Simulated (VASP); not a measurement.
Set up this calculation in VASP 6.6.1, as the native input.

```yaml
Task: relaxation of cell and atoms
Functional: revPBE
Dispersion: D3
Potentials_or_basis: VASP PAW PBE potentials, release 64 (Se, Ti_sv)
Cutoff: 600 eV
k_mesh: 9 × 9 × 5
Occupations: fermi-dirac, width 0.05 eV
Spin: no spin polarisation
Further_INCAR_settings: ALGO = Normal; EDIFF = 1e-06; IBRION = 2; EDIFFG = -0.005; NSW = 40; ISIF = 3
```

The structure of TiSe2 lies in POSCAR:

```
TiSe2
1.0
    3.5360000000      0.0000000000      0.0000000000
   -1.7680000000      3.0622658278      0.0000000000
    0.0000000000      0.0000000000      6.0040000000
Se Ti
2 1
Direct
    0.6666666667      0.3333333333      0.7448000000
    0.3333333333      0.6666666667      0.2552000000
    0.0000000000      0.0000000000      0.0000000000
```

The input as run:

INCAR

```
PREC = Accurate
ENCUT = 600
EDIFF = 1E-6
ISMEAR = -1
SIGMA = 0.05
LREAL = F
LASPH = T
NELM = 100
ALGO = Normal
ISIF = 3
LWAVE = F
LCHARG = F
GGA = RE
IVDW = 11
IBRION = 2
NSW = 40
EDIFFG = -0.005
```

KPOINTS

```
Automatic mesh
0
Gamma
  9 9 5
```

Potentials or basis: VASP PAW PBE potentials, release 64 (Se, Ti_sv).

Launch:

```bash
$ cat potpaw_PBE.64/Se/POTCAR potpaw_PBE.64/Ti_sv/POTCAR > POTCAR
$ mpirun -np 1 vasp_std > vasp.out
```

Results of the run:

```json
{
  "Relaxed volume": "22.05 Å³/atom",
  "Relaxed cell": "a = 3.561 Å, b = 3.561 Å, c = 6.022 Å, α = 90.00°, β = 90.00°, γ = 120.00°",
  "Space group after relaxing (to 0.05 Å)": "P-3m1 (No. 164)",
  "Energy gained by relaxing": "1.9 meV/atom",
  "Ionic steps": "5",
  "Pressure after relaxing": "0.0 GPa",
  "Band gap on the k mesh": "none (metal or under the smearing width)",
  "Dispersion energy per atom": "-0.473 eV"
}
```

Caveat: the PAW data sets were made with another functional, which shifts forces and pressure a little.

Run time: 100 s on 1 thread of Intel(R) Xeon(R) 6975P-C (Granite Rapids), with other jobs on the host, peak memory 0.24 GiB.
